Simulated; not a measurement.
TiAl (Pm-3m), generalised stacking fault

These are results of DFT PBEsol, scalar-relativistic, plane waves, PAW, not measurements. Cutoff 420 eV, Γ-centred 19×13×7 k-points, Gaussian smearing of 0.15 eV. No spin polarisation. Energies are free energies at this smearing, counted from the undisturbed cell; pressure is positive in compression.

The undisturbed cell (relaxed at this level; it needn't be the usual structure):

```
CELL_PARAMETERS angstrom
0.00000 0.00000 -3.15647
-3.15647 3.15647 0.00000
6.31295 6.31295 0.00000
ATOMIC_POSITIONS crystal
Ti 0.00000 0.00000 0.37500
Ti 0.00000 0.50000 0.62500
Ti 0.00000 0.00000 0.87500
Ti 0.00000 0.50000 0.12500
Al 0.50000 0.00000 0.12500
Al 0.50000 0.50000 0.37500
Al 0.50000 0.00000 0.62500
Al 0.50000 0.50000 0.87500
```

The cut lies on the cell's a–b face, a (1 1 0) plane (indices in the standard cell, whose axes needn't be the Cartesian ones shown) of area 14.09 Å², between layers 2.23 Å apart. Vector c is tilted by f times 1·a − 1·b (length 5.467 Å) with the atoms' Cartesian places fixed: one unrelaxed fault a cell. The cell is metallic on the mesh throughout.

Question: Over the sampled range (0.0000 to 0.5000), is the undisturbed cell the lowest point?

Answer: No: the energy is lower at f = 0.5000, -358 in γ (mJ/m²).

The scan:

```
     f  γ (mJ/m²)
0.0000          0
0.0833         71
0.1667        331
0.3333        481
0.5000       -358
```

Cost: 5 runs of about 19 core-minutes in all, on Arm Neoverse V1 (shared hosts).